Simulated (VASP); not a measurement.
The system is InTe.

```
Te In
1.0
     0.00000    3.08000    3.08000
     3.08000    0.00000    3.08000
     3.08000    3.08000    0.00000
Te In
1 1
Direct
  0.50000 0.50000 0.50000
  0.00000 0.00000 0.00000
```

Base run:

```yaml
Program: VASP 6.6.1
Functional: r2SCAN
Potentials_or_basis: VASP PAW PBE potentials, release 64 (Te, In_d)
Cutoff: 520 eV
k_mesh: 8 × 8 × 8
Occupations: fermi-dirac, width 0.05 eV
Spin: no spin polarisation
```

Its results: pressure 1.9 GPa.

**Question.** The run is repeated on the same cell with these changes: functional from r2SCAN to PBE; occupations from fermi-dirac, width 0.05 eV to gaussian, width 0.012 eV. What comes out?

**Answer.** Pressure 3.0 GPa.

Caveats: the PAW data sets were made with another functional, which shifts forces and pressure a little (some runs).

Of two timed runs behind this (inputs of 2 atoms), the shorter needed 23 s of wall time and the longer 3 min, on one MPI rank of Intel Xeon Platinum 8488C (Sapphire Rapids). The hosts were shared with other jobs.
